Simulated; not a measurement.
Crystal: Ta2Se.

```
CELL_PARAMETERS angstrom
3.37500 0.00000 0.00000
0.00000 3.37500 0.00000
0.00000 0.00000 9.83200
ATOMIC_POSITIONS crystal
Ta 0.00000 0.50000 0.92240
Ta 0.50000 0.00000 0.07760
Ta 0.00000 0.50000 0.24470
Ta 0.50000 0.00000 0.75530
Se 0.00000 0.50000 0.63350
Se 0.50000 0.00000 0.36650
```

Base run:

| Quantity | Value |
| --- | --- |
| Program | unnamed code |
| Functional | r2SCAN |
| Potentials or basis | built-in PAW |
| Cutoff | 500 eV (not typed: the program's choice for these potentials) |
| k mesh | 8 × 8 × 3 |
| Occupations | fermi-dirac, width 0.05 eV |
| Spin | no spin polarisation |
| Hubbard terms | Ta d U = 5 eV |

Its results: band gap on the k mesh none (metal or under the smearing width); pressure 6.6 GPa; largest force 1.019 eV/Å.

Question: The run is repeated on the same cell with these changes: hubbard terms from Ta d U = 5 eV to Ta d U = 2 eV. What comes out?

Answer: Band gap on the k mesh none (metal or under the smearing width); pressure 2.3 GPa; largest force 0.185 eV/Å.

Caveats: spin-orbit coupling is left out, which moves the levels of the heavy elements; U without spin polarisation on a metal has little footing; the PAW data sets come from PBE, with cores solved anew for the run's functional, which leaves a small shift of forces and pressure; forces of over 1 eV/Å show positions far from the minimum, so gaps and moduli don't describe the material at rest (some runs).

Time and hardware: of two timed runs behind this (r2SCAN+U band structure; inputs of 6 atoms), the shorter needed 50 s of wall time and the longer 54 s, on 2 threads of Arm Neoverse V1. Launch command: `dft run input.yaml --threads 2 --pin off --max-ram 5632MiB --backend cpu --events-out ev --progress --plain --runs-dir out`. The hosts were shared, and the program was a development build.
